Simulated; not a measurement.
## From the elastic tensor of Ca3BiN to moduli and sound speeds

All numbers below come from DFT PBE, scalar-relativistic, plane waves, PAW. Cutoff 420 eV, 8×8×8 k-points (Γ-centred), fixed occupations. No spin polarisation.

Symmetry: Pm-3m, No. 221, cubic system. Conventional cell: a = 4.911 Å, b = 4.911 Å, c = 4.911 Å, α = 90.00°, β = 90.00°, γ = 90.00°. Ca (site symmetry 4/mmm) has 2 N at 2.46 Å as nearest neighbours. Bi (site symmetry m-3m) has 12 Ca at 3.47 Å as nearest neighbours. N (site symmetry m-3m) has 6 Ca at 2.46 Å as nearest neighbours.

Spin–orbit coupling is left out, which can shift energies with elements as heavy as these.

Relaxed-ion constants (GPa, on the Cartesian axes of the calculation):
C11 = 113.0, C12 = 24.8, C13 = 24.8, C22 = 113.0, C23 = 24.8, C33 = 113.0, C44 = 48.8, C55 = 48.8, C66 = 48.8 GPa; the others vanish.

Density 4.811 g/cm³; 5 atoms in 118.47 Å³.

The values that follow are for a polycrystal of randomly turned grains, by Hill's mean where one number stands.

With S = C⁻¹: B_V = (C11+C22+C33+2(C12+C13+C23))/9, G_V = (C11+C22+C33−C12−C13−C23+3(C44+C55+C66))/15, 1/B_R = S11+S22+S33+2(S12+S13+S23), 15/G_R = 4(S11+S22+S33−S12−S13−S23)+3(S44+S55+S66); Hill is their mean. Then v_l = √((B+4G/3)/ρ), v_t = √(G/ρ), v_m = [(2/v_t³+1/v_l³)/3]^(−1/3) and Θ = (ħ/k_B)·v_m·(6π²n/V)^(1/3) for n atoms in the volume V; E = 9BG/(3B+G), ν = (3B−2G)/(2(3B+G)) and A^U = 5G_V/G_R + B_V/B_R − 6.

```json
{
  "Bulk modulus, Voigt / Reuss / Hill": "54.2 / 54.2 / 54.2 GPa",
  "Shear modulus, Voigt / Reuss / Hill": "46.9 / 46.8 / 46.8 GPa",
  "Young's modulus": "109 GPa",
  "Poisson ratio": "0.165",
  "Pugh ratio B/G": "1.16",
  "Universal anisotropy index": "0.01",
  "Longitudinal and transverse sound speeds": "4924 and 3120 m/s",
  "Debye temperature from the mean sound speed": "356 K"
}
```

Cost: 1 run of about 1 core-minutes, on Intel Xeon Platinum 8375C (Ice Lake) (shared hosts).